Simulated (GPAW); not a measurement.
Set up this calculation in GPAW 26.7.0, as an ASE script.

* Task: band structure
* Functional: LDA
* Potentials or basis: the program's PAW data sets (release 1.2.1) made for this functional
* Cutoff: 800 eV
* Basis: pw
* k mesh: 6 × 6 × 6
* Occupations: fermi-dirac, width 0.05 eV
* Spin: collinear spin, ferromagnetic start, spin-orbit coupling
* Starting moments: [7.0, 0.0] μB
* Maxiter: 150
* Band path: GXWKGLUWLK,UX
* Band points: 80
* spin axis theta (degrees): 90
* spin axis phi (degrees): 0
* Soc after scf: second variation

The structure of EuO lies in EuO.cif:

```cif
data_EuO
_cell_length_a 3.63728657
_cell_length_b 3.63728657
_cell_length_c 3.63728657
_cell_angle_alpha 60.00000000
_cell_angle_beta 60.00000000
_cell_angle_gamma 60.00000000
_space_group_name_H-M_alt 'P1'
_space_group_name_Hall 'P 1'
_space_group_IT_number 1
loop_
_space_group_symop_operation_xyz
'x,y,z'
loop_
_atom_site_label
_atom_site_type_symbol
_atom_site_symmetry_multiplicity
_atom_site_Wyckoff_symbol
_atom_site_fract_x
_atom_site_fract_y
_atom_site_fract_z
_atom_site_occupancy
Eu1 Eu 1 a 0.0000000000 0.0000000000 0.0000000000 1
O1 O 1 a 0.5000000000 0.5000000000 0.5000000000 1
```

The input as run:

run.py

```python
import numpy as np
from ase.dft.bandgap import bandgap
from ase.io import read, write
from ase.units import GPa
from gpaw import GPAW, PW
from gpaw.spinorbit import soc_eigenstates

atoms = read('EuO.cif')
atoms.set_initial_magnetic_moments([7.0, 0.0])

calc = GPAW(mode=PW(800),
            xc='LDA',
            kpts={'size': (6, 6, 6), 'gamma': True},
            occupations={'name': 'fermi-dirac', 'width': 0.05},
            nbands=25,
            convergence={'density': 1e-05, 'energy': 1e-05},
            maxiter=150,
            txt='gpaw.txt')
atoms.calc = calc
energy = atoms.get_potential_energy()
forces = atoms.get_forces()
stress = atoms.get_stress()
calc.write('gs.gpw')
write('result.traj', atoms)
print(f'Energy: {energy:.6f} eV')
print('Forces (eV/A):')
print(forces.round(4))
print('Stress (GPa):', (stress / GPa).round(3))
print('Moments:', calc.get_magnetic_moments().round(3))
print('Fermi level:', round(calc.get_fermi_level(), 4), 'eV')
print(f'Gap: {bandgap(calc)[0]:.4f} eV, direct: {bandgap(calc, direct=True)[0]:.4f} eV')

path = atoms.cell.bandpath('GXWKGLUWLK,UX', npoints=80, eps=1e-4)
bs_calc = calc.fixed_density(kpts=path, symmetry='off', nbands=37,
                             convergence={'bands': 'CBM+6.0', 'eigenstates': 1e-6}, txt='bands.txt')
bs = bs_calc.band_structure()
bs.write('bs.json')
print(f'Gap on the path: {bandgap(bs_calc)[0]:.4f} eV')

soc = soc_eigenstates(bs_calc, theta=90, phi=0)
np.savetxt('soc_bands.dat', soc.eigenvalues(), fmt='%.4f')
mesh = soc_eigenstates('gs.gpw', theta=90, phi=0)
np.savetxt('soc_mesh.dat', mesh.eigenvalues(), fmt='%.4f')
print('Fermi level with spin-orbit coupling:', round(mesh.fermi_level, 4), 'eV')
```

Potentials or basis: the program's PAW data sets (release 1.2.1) made for this functional, pw.

Launch:

```bash
$ OMP_NUM_THREADS=1 python run.py
```

It gave:

| Property | Result |
| --- | --- |
| Pressure | -12.5 GPa |
| Band gap along the path | none (metal or under the smearing width) |
| Net moment | 6.95 μB per cell |
| Site moments | Eu +6.58; O -0.06 μB |

Caveat: one-centre terms of the f shell are cut off; spin-orbit coupling was added after a scalar SCF, so levels and gaps hold it while energy, forces, pressure and moments don't; this program's spin-orbit splittings come out too wide for heavy elements; a cell with one magnetic atom can't hold antiferromagnetic order, which such compounds often take; without U or exact exchange the f levels are misplaced, which can close gaps and shift moments and volumes.

It took 2.3 min on 1 thread of Arm Neoverse V1, with other jobs on the host, peak memory 0.5 GiB.
